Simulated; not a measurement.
## One structure, 4 elements: RuN, PRu, AsRu, SbRu

Plane-wave DFT with scalar-relativistic PAW potentials, cutoff 420 eV, Γ-centred meshes chosen by cell and gap, Gaussian smearing with energies taken to zero width. Every cell was relaxed (cell and atoms) in a run of its own, within the symmetry of its start. Functional: PBE.

All members share space group Fm-3m and the same sites; only the element on one set of sites changes (N, P, As, Sb). Members needn't be the stable form of their composition. Energies over the elements, where given, are against the elements' standard states in the same functional (H₂, N₂, O₂ and halogens uncorrected, Hg as a solid). The first member:

Space group Fm-3m (No. 225). a = 4.309 Å, b = 4.309 Å, c = 4.309 Å, α = 90.00°, β = 90.00°, γ = 90.00°
```json
{"atom": "Ru", "site": "4b", "symmetry": "m-3m", "x": "0.5000", "y": "0.0000", "z": "0.0000"}
{"atom": "N", "site": "4a", "symmetry": "m-3m", "x": "0.0000", "y": "0.0000", "z": "0.0000"}
```

Task: How do size, gap and binding change down the group?

Result:
| compound | V (Å³/atom) | a (Å) | energy over elements (eV/atom) | largest moment (μB) |
| --- | --- | --- | --- | --- |
| RuN | 10.00 | 4.309 | 0.928 | 0.48 |
| PRu | 14.45 | 4.871 | 0.115 | no spin |
| AsRu | 16.29 | 5.070 | 0.346 | no spin |
| SbRu | 19.53 | 5.386 | 0.416 | no spin |

Over the series the volume grows at each step down the group; all are metallic on the mesh; none is bound against its elements in this structure, and P comes closest.

Spin-orbit coupling is left out, which matters for the bands of heavy elements. Magnetic cells started from one order each; another order can shift an energy by tens of meV per atom.

Cost: 9 timed runs behind this (inputs of 2 to 4 atoms) took 4 s to 2 min of wall time each (median 16 s), on 1 to 4 threads of various AMD EPYC, Arm Neoverse and Intel Xeon processors (where recorded). Launch command of the longest: `dft run input.yaml --threads 1 --pin off --max-ram 2560MiB --backend cpu --events-out ev --progress --plain --runs-dir out`. Some hosts were shared, so the times are rough. The program was a development build.
